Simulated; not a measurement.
Calculated with an electronic-structure code: Tl₃AsS₃, settings compared

input.yaml:

```yaml
crystal:
  lattice:
    - [6.008534, 0.0, 0.0]
    - [-1.643066, 5.779513, 0.0]
    - [-1.643066, -2.175284, 5.354526]
  atoms:
    - { symbol: Tl, position: [0.9957, 0.9957, 0.6088] }
    - { symbol: Tl, position: [0.6088, 0.9957, 0.9957] }
    - { symbol: Tl, position: [0.9957, 0.6088, 0.9957] }
    - { symbol: As, position: [0.4458, 0.4458, 0.4458] }
    - { symbol: S, position: [0.431, 0.431, 0.067] }
    - { symbol: S, position: [0.067, 0.431, 0.431] }
    - { symbol: S, position: [0.431, 0.067, 0.431] }
  symmetry: { tolerance: 0.0003 }
kpoints:
  mp_grid: { grid: [4, 4, 4], shift: [0, 0, 0] }
magnetization:
  spin_polarized: false
scf:
  occupations: { method: fermi_dirac, width: 0.0265 }
hamiltonian:
  pseudopotentials: { kind: paw }
  xc: r2scan
basis:
  ecutwfc: 500
output:
  forces: true
  stress: true
  eigenvalues: true
  write_density: true
  write_potential: true
  elf: true
  volumetric_format: npy
```

Run with:

```bash
dft run input.yaml --threads 1 --pin off --max-ram 2560MiB --backend cpu --events-out ev --progress --plain --runs-dir out
```

Origin of the cell: a database entry, scaled a little.

Output of this run (shortened):

```
SCF iter   1: F=—  HF=-41960.525567 eV  Δρ=6.81e-3  dr2=6.90e-2  dr2_τ=3.41e-2
SCF iter   2: F=—  HF=-41960.533914 eV  Δρ=2.82e-3  dr2=1.12e-2  dr2_τ=1.25e-3  defer=32
SCF iter   3: F=—  HF=-41960.532356 eV  Δρ=8.24e-4  dr2=9.84e-4  dr2_τ=3.63e-5  defer=32
SCF iter   4: F=—  HF=-41960.532570 eV  Δρ=2.61e-4  dr2=1.16e-4  dr2_τ=6.73e-6  defer=32
SCF iter   5: F=—  HF=-41960.532585 eV  Δρ=6.60e-5  dr2=7.81e-6  dr2_τ=4.69e-7  defer=32
SCF iter   6: F=—  HF=-41960.532505 eV  Δρ=1.99e-5  dr2=5.92e-7  dr2_τ=5.79e-8  defer=32
SCF iter   7: F=-41960.532506 eV  HF=-41960.532506 eV  Δρ=4.62e-6  dr2=4.25e-8  dr2_τ=1.90e-9
SCF 1 converged in 7 iterations: F = -41960.532506 eV  dr2 = 4.25e-8
SCF converged after 7 iterations
Free energy (F): -41960.532506 eV
Harris-Foulkes:  -41960.532506 eV  (|F-HF|=8.47e-9)
Internal energy: -41960.532506 eV  (E = F + TS)
E sigma→0 (E₀):  -41960.532506 eV
Fermi energy:    7.208195 eV
--- Per-component energies (eV) ---
  E_band       = -379.851346
  E_kinetic    = 1420.869201
  E_local      = -5464.196237  (includes V_loc(G=0)·N_el)
  E_nonlocal   = 370.389859
  E_hartree    = 2352.214601
  E_xc         = -1006.497660
  E_vxc        = -839.178548  (∫ρ·V_xc dr)
  E_paw        = -34246.741372  (= ΣΔE_a)
  E_vpaw       = -626.377370  (= ΣTr[D̂ρ^β])
  E_aug_tail   = 0.000049  (compensation charges beyond the density's cutoff)
  E_vtau       = 54.216213  (kinetic-family band-sum trace: ∫τ·v_τ [+ j·A + Jᵃ·Aᵃ] dr)
  E_ewald      = -5387.903522
  E_core_change = 1.332575  (= ΣΔE_core)
  E_smearing   = -0.000000  (= −TS)
  Σ components = -41960.532506   (vs F -41960.532506, Δ=0.00e0)
--- Forces (eV/Å), atoms counted from 1 ---
  atom   1  Tl     0.048629     0.064381     0.014384
  atom   2  Tl    -0.023787     0.043793     0.065060
  atom   3  Tl     0.048629    -0.010905     0.065060
  atom   4  As     0.169231     0.224047     0.332850
  atom   5  S      0.036783     0.048697    -0.323846
  atom   6  S     -0.316285    -0.051677    -0.076772
  atom   7  S      0.036783    -0.318361    -0.076772
  max |Σ_I F_I| component: 3.66e-5 eV/Å
--- Stress (GPa, compression-positive) ---
        1.293424      -0.107527      -0.159744
       -0.107527       1.232286      -0.211488
       -0.159744      -0.211488       1.060451
  P = ⅓ Tr σ = 1.1954 GPa (11.954 kbar)
```

The same input was run again with these changes:

1. `scf.n_extra_bands` default → 4
2. `hamiltonian.dispersion` default → d4; `scf.convergence.dr2_threshold` default → 1.0e-05
3. `scf.occupations.method` fermi_dirac → cold; `scf.occupations.width` 0.0265 → 0.15
4. `scf.occupations` misspelt as occupationss; `scf.max_iter` default → 60

| run | end | SCF iterations | P (GPa) | max force component (eV/Å) | moment (μB) | ΔE(σ→0) (meV/atom) |
| --- | --- | --- | --- | --- | --- | --- |
| base | converged | 7 | 1.20 | 0.333 | – | 0 |
| 1 | converged | 7 | 1.20 | 0.333 | – | 0.00 |
| 2 | converged | 6 | 0.57 | 0.334 | – | – |
| 3 | converged | 7 | 1.20 | 0.333 | – | 0.00 |
| 4 | input refused | 0 | – | – | – | – |

Energies are compared only where functional, datasets, charge and starting cell are the same.

Not properties of the system: run 2 (too coarse or loose: `scf.convergence.dr2_threshold` = 1.0e-05).

Caveats of the base run: no spin-orbit coupling, though heavy elements are present.

Run 2: the SCF threshold is loose for forces.

Time of the base run: 21 s on 1 thread of Arm Neoverse V2 (shared host), peak memory 0.75 GiB, from the program's own first density.
